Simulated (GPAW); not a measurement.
# TiRu (Pm-3m) in GPAW: notebook, part 2 of 2

GPAW 26.7.0.

## (3) Phonons, PBE+D3(BJ)+ATM

The input, run.py:

```python
import json
import numpy as np
from ase import Atoms
from ase.calculators.mixing import SumCalculator
from ase.constraints import FixSymmetry
from ase.filters import FrechetCellFilter
from ase.io import read, write
from ase.optimize import BFGS
from dftd3.ase import DFTD3
from phonopy import Phonopy
from phonopy.structure.atoms import PhonopyAtoms
from gpaw import GPAW, PW

atoms = read('TiRu.xyz')

calc = GPAW(mode=PW(600),
            xc='PBE',
            kpts={'size': (9, 9, 9), 'gamma': True},
            occupations={'name': 'fermi-dirac', 'width': 0.05},
            nbands=27,
            convergence={'density': 1e-06, 'eigenstates': 1e-09},
            maxiter=150,
            txt='gpaw.txt')
atoms.calc = SumCalculator([calc, DFTD3(damping='d3bj', params_tweaks=dict(method='pbe', atm=True))])
atoms.set_constraint(FixSymmetry(atoms))
BFGS(FrechetCellFilter(atoms), trajectory='relax.traj', logfile='-').run(fmax=0.005, steps=40)
atoms.set_constraint()
energy = atoms.get_potential_energy()
forces = atoms.get_forces()
stress = atoms.get_stress()
calc.write('gs.gpw')
write('result.traj', atoms)
print('Cell:', atoms.cell.cellpar().round(4))
print(atoms.get_scaled_positions().round(5))

def force_constants(scale):
    unit = PhonopyAtoms(symbols=atoms.get_chemical_symbols(), cell=atoms.cell[:] * scale**(1 / 3),
                        scaled_positions=atoms.get_scaled_positions())
    ph = Phonopy(unit, supercell_matrix=np.diag([1, 1, 1]), primitive_matrix=np.eye(3), symprec=1e-4)
    ph.generate_displacements(distance=0.03)
    forces = []
    for i, sc in enumerate(ph.supercells_with_displacements):
        a = Atoms(sc.symbols, cell=sc.cell, scaled_positions=sc.scaled_positions, pbc=True)
        c = GPAW(mode=PW(510),
                 xc='PBE',
                 kpts={'size': (9, 9, 9), 'gamma': True},
                 occupations={'name': 'fermi-dirac', 'width': 0.05},
                 nbands=27,
                 convergence={'density': 1e-06, 'eigenstates': 1e-09},
                 maxiter=150,
                 txt=f'disp-{scale:.3f}-{i:02d}.txt')
        a.calc = SumCalculator([c, DFTD3(damping='d3bj', params_tweaks=dict(method='pbe', atm=True))])
        f = a.get_forces()
        forces.append(f - f.mean(axis=0))
        print(f'displacement {i}: drift', f.mean(axis=0).round(5), flush=True)
    ph.forces = forces
    ph.produce_force_constants()
    ph.symmetrize_force_constants()
    return ph

qpoints = [[0.0, 0.0, 0.0]]
results = {}
for scale in [1.0]:
    ph = force_constants(scale)
    ph.run_qpoints(qpoints)
    nu = ph.qpoints.frequencies * 33.35641  # THz to cm^-1
    results[f'{scale:.3f}'] = nu.tolist()
    for qp, f in zip(qpoints, nu):
        print(scale, np.round(qp, 4), f.round(2))
json.dump(results, open('phonons.json', 'w'))
```

The input, TiRu.xyz:

```xyz
2
Lattice="3.0670000000 0.0000000000 0.0000000000 0.0000000000 3.0670000000 0.0000000000 0.0000000000 0.0000000000 3.0670000000" Properties=species:S:1:pos:R:3 pbc="T T T"
Ru     0.0000000000      0.0000000000      0.0000000000
Ti     1.5335000000      1.5335000000      1.5335000000
```

Potentials or basis: GPAW PAW data sets (gpaw-data 1.2.1), pw.

Run with:

```sh
$ OMP_NUM_THREADS=1 python run.py
```

gpaw.txt:

```text
__  _  _
 | _ |_)|_||  |
 |__||  | ||/\| - 26.7.0

Input parameters:
  mode=PW(ecut=600.0),
  convergence={'density': 1e-06, 'eigenstates': 1e-09},
  kpts=MonkhorstPack(size=(9, 9, 9), gamma=True),
  maxiter=150,
  nbands=27,
  occupations=Occupations(name='fermi-dirac', width=0.05),
  xc=XC(name='PBE')

Diagonalizing LCAO Hamiltonian
Converting LCAO to pw mode
   .-------.
  /|       |
 * |       |
 | |  Ti   |
 | .-------.
 |/       /
 Ru------*

Atoms  # Å, Bohr magnetons
|   | symbol |        x |        y |        z |    initial magnetic moments |
|---|--------|----------|----------|----------|-----------------------------|
| 0 |     Ru | 0.000000 | 0.000000 | 0.000000 | ( 0.0000,  0.0000,  0.0000) |
| 1 |     Ti | 1.533500 | 1.533500 | 1.533500 | ( 0.0000,  0.0000,  0.0000) |

Unit cell  # Å
| periodic |        x |        y |        z |  lengths |    angles |
|----------|----------|----------|----------|----------|-----------|
|      yes | 3.067000 | 0.000000 | 0.000000 | 3.067000 | 90.000000 |
|      yes | 0.000000 | 3.067000 | 0.000000 | 3.067000 | 90.000000 |
|      yes | 0.000000 | 0.000000 | 3.067000 | 3.067000 | 90.000000 |

Number of symmetries: 48
Symmetry operations  # r_c * U_cc + t_c -> r_c
|    | kind |            matrix            |
|----|------|------------------------------|
|  0 |  E   |  1, 0, 0,  0, 1, 0,  0, 0, 1 |
|  1 |  σ   |  1, 0, 0,  0, 1, 0,  0, 0,-1 |
|  2 |  σ   |  1, 0, 0,  0, 0, 1,  0, 1, 0 |
|  3 |  C4  |  1, 0, 0,  0, 0, 1,  0,-1, 0 |
|  4 |  C4  |  1, 0, 0,  0, 0,-1,  0, 1, 0 |
|  5 |  σ   |  1, 0, 0,  0, 0,-1,  0,-1, 0 |
|  6 |  σ   |  1, 0, 0,  0,-1, 0,  0, 0, 1 |
|  7 |  C2  |  1, 0, 0,  0,-1, 0,  0, 0,-1 |
|  8 |  σ   |  0, 1, 0,  1, 0, 0,  0, 0, 1 |
[... 172 lines left out ...]
SCF iterations
|iter     | |      energy | eigst |  dens |
|---------|-|-------------|-------|-------|
|iter:   1| |  -19.158471 | +0.13 |       |
|iter:   2| |  -18.586390 | -2.42 | -1.05 |
|iter:   3| |  -17.786299 | -1.96 | -1.13 |
|iter:   4| |  -17.595590 | -2.17 | -1.44 |
|iter:   5| |  -17.596866 | -4.13 | -2.03 |
|iter:   6| |  -17.598156c| -3.68 | -2.22 |
[... 86 lines left out ...]
|    | kind |            matrix            |
|----|------|------------------------------|
|  0 |  E   |  1, 0, 0,  0, 1, 0,  0, 0, 1 |
|  1 |  σ   |  1, 0, 0,  0, 1, 0,  0, 0,-1 |
|  2 |  σ   |  1, 0, 0,  0, 0, 1,  0, 1, 0 |
|  3 |  C4  |  1, 0, 0,  0, 0, 1,  0,-1, 0 |
|  4 |  C4  |  1, 0, 0,  0, 0,-1,  0, 1, 0 |
|  5 |  σ   |  1, 0, 0,  0, 0,-1,  0,-1, 0 |
|  6 |  σ   |  1, 0, 0,  0,-1, 0,  0, 0, 1 |
|  7 |  C2  |  1, 0, 0,  0,-1, 0,  0, 0,-1 |
|  8 |  σ   |  0, 1, 0,  1, 0, 0,  0, 0, 1 |
[... 172 lines left out ...]
SCF iterations
|iter     | |      energy | eigst |  dens |
|---------|-|-------------|-------|-------|
|iter:   1| |  -17.596376 | -2.88 |       |
|iter:   2| |  -17.595598 | -5.32 | -2.46 |
|iter:   3| |  -17.594555c| -4.91 | -2.56 |
|iter:   4| |  -17.594287c| -4.97 | -2.87 |
|iter:   5| |  -17.594326c| -6.81 | -3.53 |
|iter:   6| |  -17.594346c| -6.38 | -3.62 |
|iter:   7| |  -17.594346c| -8.68 | -4.60 |
|iter:   8| |  -17.594345c| -9.15c| -4.80 |
|iter:   9| |  -17.594345c|-10.67c| -6.18c|

Converged in 9 steps
Energy contributions relative to reference atoms: (reference = -146469.139265)

Energy contributions:
  Kinetic:           5.812815
  Coulomb:          -9.685518
  Zero:             -0.078782
  External:          0.000000
  Xc:              -13.641488
  Entropy:          -0.002746
  Spinorbit:         0.000000
  ----------------------------
  Free energy:     -17.595719
  Extrapolated:    -17.594345
[... 31 lines left out ...]
Stress tensor  # eV/Ang^3
|         x |         y |         z |
|-----------|-----------|-----------|
| -0.026472 |  0.000000 |  0.000000 |
|  0.000000 | -0.026472 |  0.000000 |
|  0.000000 |  0.000000 | -0.026472 |

Forces  # eV/Ang
|       x |       y |       z |
|---------|---------|---------|
| 0.00000 | 0.00000 | 0.00000 |  # Ru   0
| 0.00000 | 0.00000 | 0.00000 |  # Ti   1

Interpolating wave functions to new cell

            Ti

       Ru

Atoms  # Å, Bohr magnetons
|   | symbol |        x |        y |        z |    initial magnetic moments |
|---|--------|----------|----------|----------|-----------------------------|
| 0 |     Ru | 0.000000 | 0.000000 | 0.000000 | ( 0.0000,  0.0000,  0.0000) |
| 1 |     Ti | 1.527653 | 1.527653 | 1.527653 | ( 0.0000,  0.0000,  0.0000) |

Unit cell  # Å
| periodic |         x |         y |         z |  lengths |    angles |
|----------|-----------|-----------|-----------|----------|-----------|
|      yes |  3.055306 | -0.000000 |  0.000000 | 3.055306 | 90.000000 |
|      yes |  0.000000 |  3.055306 | -0.000000 | 3.055306 | 90.000000 |
|      yes | -0.000000 |  0.000000 |  3.055306 | 3.055306 | 90.000000 |

Number of symmetries: 48
Symmetry operations  # r_c * U_cc + t_c -> r_c
|    | kind |            matrix            |
|----|------|------------------------------|
|  0 |  E   |  1, 0, 0,  0, 1, 0,  0, 0, 1 |
|  1 |  σ   |  1, 0, 0,  0, 1, 0,  0, 0,-1 |
|  2 |  σ   |  1, 0, 0,  0, 0, 1,  0, 1, 0 |
|  3 |  C4  |  1, 0, 0,  0, 0, 1,  0,-1, 0 |
|  4 |  C4  |  1, 0, 0,  0, 0,-1,  0, 1, 0 |
|  5 |  σ   |  1, 0, 0,  0, 0,-1,  0,-1, 0 |
|  6 |  σ   |  1, 0, 0,  0,-1, 0,  0, 0, 1 |
|  7 |  C2  |  1, 0, 0,  0,-1, 0,  0, 0,-1 |
|  8 |  σ   |  0, 1, 0,  1, 0, 0,  0, 0, 1 |
[... 230 lines left out ...]
Stress tensor  # eV/Ang^3
|         x |         y |         z |
|-----------|-----------|-----------|
| -0.036143 | -0.000000 |  0.000000 |
| -0.000000 | -0.036143 |  0.000000 |
|  0.000000 |  0.000000 | -0.036143 |

Forces  # eV/Ang
|        x |        y |        z |
|----------|----------|----------|
| -0.00000 | -0.00000 | -0.00000 |  # Ru   0
|  0.00000 |  0.00000 | -0.00000 |  # Ti   1

# Writing to gs.gpw (mode='')
```

stdout:

```text
Step          Energy          fmax
BFGS:    0      -18.726684        0.230763
BFGS:    1      -18.727891        0.131198
BFGS:    2      -18.727890        0.001808
Cell: [ 3.0553  3.0553  3.0553 90.     90.     90.    ]
[[0.  0.  0. ]
 [0.5 0.5 0.5]]
displacement 0: drift [-3.e-05  0.e+00 -0.e+00]
displacement 1: drift [-7.e-05 -0.e+00  0.e+00]
1.0 [0. 0. 0.] [ -0.     0.     0.   227.74 227.74 227.74]
```

disp-1.000-00.txt:

```text
__  _  _
 | _ |_)|_||  |
 |__||  | ||/\| - 26.7.0

Input parameters:
  mode=PW(ecut=510.0),
  convergence={'density': 1e-06, 'eigenstates': 1e-09},
  kpts=MonkhorstPack(size=(9, 9, 9), gamma=True),
  maxiter=150,
  nbands=27,
  occupations=Occupations(name='fermi-dirac', width=0.05),
[... 206 lines left out ...]
|          6 |       -21.447 |     2.000 |
|          7 |       -21.447 |     2.000 |
|          8 |         4.590 |     2.000 |
|          9 |         6.811 |     2.000 |
|         10 |         6.815 |     2.000 |
|         11 |        10.303 |     2.000 |
[... 8 lines left out ...]
|         20 |        21.314 |     0.000 |
|         21 |        21.326 |     0.000 |
|        ... |               |           |
|         26 |        29.938 |     0.000 |

No gap
No difference between direct/indirect transitions

Forces  # eV/Ang
|        x |       y |       z |
|----------|---------|---------|
| -0.18664 | 0.00000 | 0.00000 |  # Ru   0
|  0.18658 | 0.00000 | 0.00000 |  # Ti   1
```

Results:

```yaml
Free_energy: -18.7293 eV
Relaxed_volume: 14.26 Å³/atom
Relaxed_cell: a = 3.055 Å, b = 3.055 Å, c = 3.055 Å, α = 90.00°, β = 90.00°, γ = 90.00°
Space_group_after_relaxing_to_0.05_Å: Pm-3m (No. 221)
Pressure_after_relaxing: 0.0 GPa
Band_gap_on_the_k_mesh: none (metal or under the smearing width)
Highest_phonon_frequency_at_Γ: 228 cm⁻¹
Dispersion_energy_per_atom: -0.570 eV
```

Final structure:
```yaml
crystal:
  lattice:
    - [3.05531, 0.00000, 0.00000]
    - [0.00000, 3.05531, 0.00000]
    - [0.00000, 0.00000, 3.05531]
  atoms:
    - { symbol: Ru, position: [0.00000, 0.00000, 0.00000] }
    - { symbol: Ti, position: [0.50000, 0.50000, 0.50000] }
```

Phonon frequencies in cm⁻¹ (negative: imaginary):
| q point | frequencies |
| --- | --- |
| (0.000, 0.000, 0.000) | 0 0 0 228 228 228 |

Caveat: the cutoff is short for stress and forces, so pressures can be off by a GPa or more; pairwise dispersion overbinds metals, which lowers pressure and volume.

## (4) Phonons, PBE+D3(op)

run.py: that of step 3 with these lines changed.

```diff
@@ -23,3 +23,3 @@
             txt='gpaw.txt')
-atoms.calc = SumCalculator([calc, DFTD3(damping='d3bj', params_tweaks=dict(method='pbe', atm=True))])
+atoms.calc = SumCalculator([calc, DFTD3(method='pbe', damping='d3op')])
 atoms.set_constraint(FixSymmetry(atoms))
@@ -52,3 +52,3 @@
                  txt=f'disp-{scale:.3f}-{i:02d}.txt')
-        a.calc = SumCalculator([c, DFTD3(damping='d3bj', params_tweaks=dict(method='pbe', atm=True))])
+        a.calc = SumCalculator([c, DFTD3(method='pbe', damping='d3op')])
         f = a.get_forces()
```

TiRu.xyz is that of step 3.

Potentials or basis: GPAW PAW data sets (gpaw-data 1.2.1), pw.

Run with:

```sh
$ OMP_NUM_THREADS=1 python run.py
```

gpaw.txt:

```text
__  _  _
 | _ |_)|_||  |
 |__||  | ||/\| - 26.7.0

Input parameters:
  mode=PW(ecut=600.0),
  convergence={'density': 1e-06, 'eigenstates': 1e-09},
  kpts=MonkhorstPack(size=(9, 9, 9), gamma=True),
  maxiter=150,
  nbands=27,
  occupations=Occupations(name='fermi-dirac', width=0.05),
  xc=XC(name='PBE')

Diagonalizing LCAO Hamiltonian
Converting LCAO to pw mode
   .-------.
  /|       |
 * |       |
 | |  Ti   |
 | .-------.
 |/       /
 Ru------*

Atoms  # Å, Bohr magnetons
|   | symbol |        x |        y |        z |    initial magnetic moments |
|---|--------|----------|----------|----------|-----------------------------|
| 0 |     Ru | 0.000000 | 0.000000 | 0.000000 | ( 0.0000,  0.0000,  0.0000) |
| 1 |     Ti | 1.533500 | 1.533500 | 1.533500 | ( 0.0000,  0.0000,  0.0000) |

Unit cell  # Å
| periodic |        x |        y |        z |  lengths |    angles |
|----------|----------|----------|----------|----------|-----------|
|      yes | 3.067000 | 0.000000 | 0.000000 | 3.067000 | 90.000000 |
|      yes | 0.000000 | 3.067000 | 0.000000 | 3.067000 | 90.000000 |
|      yes | 0.000000 | 0.000000 | 3.067000 | 3.067000 | 90.000000 |

Number of symmetries: 48
Symmetry operations  # r_c * U_cc + t_c -> r_c
|    | kind |            matrix            |
|----|------|------------------------------|
|  0 |  E   |  1, 0, 0,  0, 1, 0,  0, 0, 1 |
|  1 |  σ   |  1, 0, 0,  0, 1, 0,  0, 0,-1 |
|  2 |  σ   |  1, 0, 0,  0, 0, 1,  0, 1, 0 |
|  3 |  C4  |  1, 0, 0,  0, 0, 1,  0,-1, 0 |
|  4 |  C4  |  1, 0, 0,  0, 0,-1,  0, 1, 0 |
|  5 |  σ   |  1, 0, 0,  0, 0,-1,  0,-1, 0 |
|  6 |  σ   |  1, 0, 0,  0,-1, 0,  0, 0, 1 |
|  7 |  C2  |  1, 0, 0,  0,-1, 0,  0, 0,-1 |
|  8 |  σ   |  0, 1, 0,  1, 0, 0,  0, 0, 1 |
|  9 |  C2  |  0, 1, 0,  1, 0, 0,  0, 0,-1 |
| 10 |  C3  |  0, 1, 0,  0, 0, 1,  1, 0, 0 |
| 11 |  S6  |  0, 1, 0,  0, 0, 1, -1, 0, 0 |
[... 169 lines left out ...]
SCF iterations
|iter     | |      energy | eigst |  dens |
|---------|-|-------------|-------|-------|
|iter:   1| |  -19.158471 | +0.13 |       |
|iter:   2| |  -18.586390 | -2.42 | -1.05 |
|iter:   3| |  -17.786299 | -1.96 | -1.13 |
|iter:   4| |  -17.595590 | -2.17 | -1.44 |
|iter:   5| |  -17.596866 | -4.13 | -2.03 |
|iter:   6| |  -17.598156c| -3.68 | -2.22 |
|iter:   7| |  -17.598184c| -5.94 | -3.56 |
|iter:   8| |  -17.598183c| -6.83 | -3.77 |
|iter:   9| |  -17.598185c| -8.05 | -4.47 |
|iter:  10| |  -17.598185c|-10.03c| -5.36 |
|iter:  11| |  -17.598185c| -9.48c| -5.76 |
|iter:  12| |  -17.598185c|-10.70c| -7.21c|

Converged in 12 steps
Energy contributions relative to reference atoms: (reference = -146469.139265)

Energy contributions:
  Kinetic:           5.099601
  Coulomb:          -9.122502
  Zero:             -0.077443
  External:          0.000000
  Xc:              -13.496489
  Entropy:          -0.002702
  Spinorbit:         0.000000
  ----------------------------
  Free energy:     -17.599535
  Extrapolated:    -17.598185

dipole moment: (-10.700482, -10.700482, -10.700482)  # |e|*Ang
[... 26 lines left out ...]
No gap
No difference between direct/indirect transitions

Stress tensor  # eV/Ang^3
|         x |         y |         z |
|-----------|-----------|-----------|
| -0.019311 | -0.000000 |  0.000000 |
| -0.000000 | -0.019311 |  0.000000 |
|  0.000000 |  0.000000 | -0.019311 |

Forces  # eV/Ang
|        x |        y |        z |
|----------|----------|----------|
| -0.00000 | -0.00000 | -0.00000 |  # Ru   0
|  0.00000 |  0.00000 |  0.00000 |  # Ti   1

Interpolating wave functions to new cell

            Ti

       Ru

Atoms  # Å, Bohr magnetons
|   | symbol |        x |        y |        z |    initial magnetic moments |
|---|--------|----------|----------|----------|-----------------------------|
| 0 |     Ru | 0.000000 | 0.000000 | 0.000000 | ( 0.0000,  0.0000,  0.0000) |
| 1 |     Ti | 1.531367 | 1.531367 | 1.531367 | ( 0.0000,  0.0000,  0.0000) |

Unit cell  # Å
| periodic |        x |        y |        z |  lengths |    angles |
|----------|----------|----------|----------|----------|-----------|
|      yes | 3.062733 | 0.000000 | 0.000000 | 3.062733 | 90.000000 |
|      yes | 0.000000 | 3.062733 | 0.000000 | 3.062733 | 90.000000 |
|      yes | 0.000000 | 0.000000 | 3.062733 | 3.062733 | 90.000000 |

Number of symmetries: 48
Symmetry operations  # r_c * U_cc + t_c -> r_c
|    | kind |            matrix            |
|----|------|------------------------------|
|  0 |  E   |  1, 0, 0,  0, 1, 0,  0, 0, 1 |
|  1 |  σ   |  1, 0, 0,  0, 1, 0,  0, 0,-1 |
|  2 |  σ   |  1, 0, 0,  0, 0, 1,  0, 1, 0 |
|  3 |  C4  |  1, 0, 0,  0, 0, 1,  0,-1, 0 |
|  4 |  C4  |  1, 0, 0,  0, 0,-1,  0, 1, 0 |
|  5 |  σ   |  1, 0, 0,  0, 0,-1,  0,-1, 0 |
|  6 |  σ   |  1, 0, 0,  0,-1, 0,  0, 0, 1 |
|  7 |  C2  |  1, 0, 0,  0,-1, 0,  0, 0,-1 |
|  8 |  σ   |  0, 1, 0,  1, 0, 0,  0, 0, 1 |
|  9 |  C2  |  0, 1, 0,  1, 0, 0,  0, 0,-1 |
| 10 |  C3  |  0, 1, 0,  0, 0, 1,  1, 0, 0 |
| 11 |  S6  |  0, 1, 0,  0, 0, 1, -1, 0, 0 |
[... 224 lines left out ...]
No gap
No difference between direct/indirect transitions

Stress tensor  # eV/Ang^3
|         x |         y |         z |
|-----------|-----------|-----------|
| -0.025350 | -0.000000 |  0.000000 |
| -0.000000 | -0.025350 |  0.000000 |
|  0.000000 |  0.000000 | -0.025350 |

Forces  # eV/Ang
|        x |        y |        z |
|----------|----------|----------|
| -0.00000 | -0.00000 | -0.00000 |  # Ru   0
|  0.00000 |  0.00000 |  0.00000 |  # Ti   1

Interpolating wave functions to new cell

            Ti

       Ru

Atoms  # Å, Bohr magnetons
|   | symbol |        x |        y |        z |    initial magnetic moments |
|---|--------|----------|----------|----------|-----------------------------|
| 0 |     Ru | 0.000000 | 0.000000 | 0.000000 | ( 0.0000,  0.0000,  0.0000) |
| 1 |     Ti | 1.528357 | 1.528357 | 1.528357 | ( 0.0000,  0.0000,  0.0000) |

Unit cell  # Å
| periodic |        x |        y |        z |  lengths |    angles |
|----------|----------|----------|----------|----------|-----------|
|      yes | 3.056713 | 0.000000 | 0.000000 | 3.056713 | 90.000000 |
|      yes | 0.000000 | 3.056713 | 0.000000 | 3.056713 | 90.000000 |
|      yes | 0.000000 | 0.000000 | 3.056713 | 3.056713 | 90.000000 |

Number of symmetries: 48
Symmetry operations  # r_c * U_cc + t_c -> r_c
|    | kind |            matrix            |
|----|------|------------------------------|
|  0 |  E   |  1, 0, 0,  0, 1, 0,  0, 0, 1 |
|  1 |  σ   |  1, 0, 0,  0, 1, 0,  0, 0,-1 |
|  2 |  σ   |  1, 0, 0,  0, 0, 1,  0, 1, 0 |
|  3 |  C4  |  1, 0, 0,  0, 0, 1,  0,-1, 0 |
|  4 |  C4  |  1, 0, 0,  0, 0,-1,  0, 1, 0 |
|  5 |  σ   |  1, 0, 0,  0, 0,-1,  0,-1, 0 |
|  6 |  σ   |  1, 0, 0,  0,-1, 0,  0, 0, 1 |
|  7 |  C2  |  1, 0, 0,  0,-1, 0,  0, 0,-1 |
|  8 |  σ   |  0, 1, 0,  1, 0, 0,  0, 0, 1 |
|  9 |  C2  |  0, 1, 0,  1, 0, 0,  0, 0,-1 |
| 10 |  C3  |  0, 1, 0,  0, 0, 1,  1, 0, 0 |
| 11 |  S6  |  0, 1, 0,  0, 0, 1, -1, 0, 0 |
[... 224 lines left out ...]
No gap
No difference between direct/indirect transitions

Stress tensor  # eV/Ang^3
|         x |         y |         z |
|-----------|-----------|-----------|
| -0.034069 |  0.000000 |  0.000000 |
|  0.000000 | -0.034069 |  0.000000 |
|  0.000000 |  0.000000 | -0.034069 |

Forces  # eV/Ang
|       x |       y |       z |
|---------|---------|---------|
| 0.00000 | 0.00000 | 0.00000 |  # Ru   0
| 0.00000 | 0.00000 | 0.00000 |  # Ti   1

# Writing to gs.gpw (mode='')
```

Results:

```yaml
Free_energy: -18.5209 eV
Relaxed_volume: 14.28 Å³/atom
Relaxed_cell: a = 3.057 Å, b = 3.057 Å, c = 3.057 Å, α = 90.00°, β = 90.00°, γ = 90.00°
Space_group_after_relaxing_to_0.05_Å: Pm-3m (No. 221)
Pressure_after_relaxing: 0.0 GPa
Band_gap_on_the_k_mesh: none (metal or under the smearing width)
Highest_phonon_frequency_at_Γ: 224 cm⁻¹
Dispersion_energy_per_atom: -0.465 eV
```

Final structure:
```xyz
2
Lattice="3.0567 0.0000 0.0000 0.0000 3.0567 0.0000 0.0000 0.0000 3.0567" Properties=species:S:1:pos:R:3 pbc="T T T"
Ru    0.0000    0.0000    0.0000
Ti    1.5284    1.5284    1.5284
```

Phonon frequencies in cm⁻¹ (negative: imaginary):
```
              q point        frequencies
(0.000, 0.000, 0.000)  0 0 0 224 224 224
```

Caveat: the cutoff is short for stress and forces, so pressures can be off by a GPa or more; pairwise dispersion overbinds metals, which lowers pressure and volume.

## (5) The runs side by side

```csv
level,gap on the mesh (eV),pressure (GPa)
PBE+D4,none,0.0
PBE+D3(BJ)+ATM,none,0.0
PBE+D3(op),none,0.0
```

Alike in all rows: task phonons; potentials or basis GPAW PAW data sets (gpaw-data 1.2.1), pw; no spin polarisation; cell relaxed; k mesh 9 × 9 × 9; cutoff (eV) 510; smearing fermi-dirac 0.05 eV.

Caveats: the cutoff is short for stress and forces, so pressures can be off by a GPa or more; pairwise dispersion overbinds metals, which lowers pressure and volume.

Absolute energies hang on the potentials; compare differences alone.
